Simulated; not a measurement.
Space group I4/mcm (No. 140). a = 6.193 Å, b = 6.193 Å, c = 5.083 Å, α = 90.00°, β = 90.00°, γ = 90.00°
```
atom site symmetry x y z
  Ta    8h m.2m  0.3367  0.1633  0.5000
  Si    4a       422  0.0000  0.0000  0.2500
```

Equation of state of this Ta2Si structure (not necessarily the ground state), with shape and atoms relaxed at each volume where symmetry leaves them free. It has no gap at any of these volumes. Theory: DFT PBE, scalar-relativistic, plane waves, PAW.

Cutoff 420 eV; k points 10×10×10 on the computed 6-atom cell (Γ-centred); Gaussian smearing, width 0.10 eV; no spin polarisation.

```json
{"V (Å³/atom)": "14.781", "E − E(largest V) (meV/atom)": "67.80", "P (GPa)": "24.52"}
{"V (Å³/atom)": "15.268", "E − E(largest V) (meV/atom)": "7.92", "P (GPa)": "15.08"}
{"V (Å³/atom)": "15.755", "E − E(largest V) (meV/atom)": "-25.27", "P (GPa)": "6.96"}
{"V (Å³/atom)": "16.242", "E − E(largest V) (meV/atom)": "-35.53", "P (GPa)": "0.00"}
{"V (Å³/atom)": "16.730", "E − E(largest V) (meV/atom)": "-26.16", "P (GPa)": "-5.97"}
{"V (Å³/atom)": "17.217", "E − E(largest V) (meV/atom)": "0.00", "P (GPa)": "-11.08"}
```

Question: Fit a third-order Birch–Murnaghan equation to E(V).

Answer: V0 = 16.24 Å³/atom, B0 = 215 GPa, B0' = 4.1.

Spin-orbit coupling is left out, which matters for the bands of heavy elements.

Wall-clock times with 6 atoms in the input, where recorded: PBE cell relaxation, 77 s on 2 threads of Arm Neoverse V1; PBE fixed-volume relaxation (5 runs), 2.3 to 2.6 min each on one thread of AMD EPYC 7571. The times give a sense of scale, and aren't a controlled comparison. The hosts were shared, and the program was a development build.
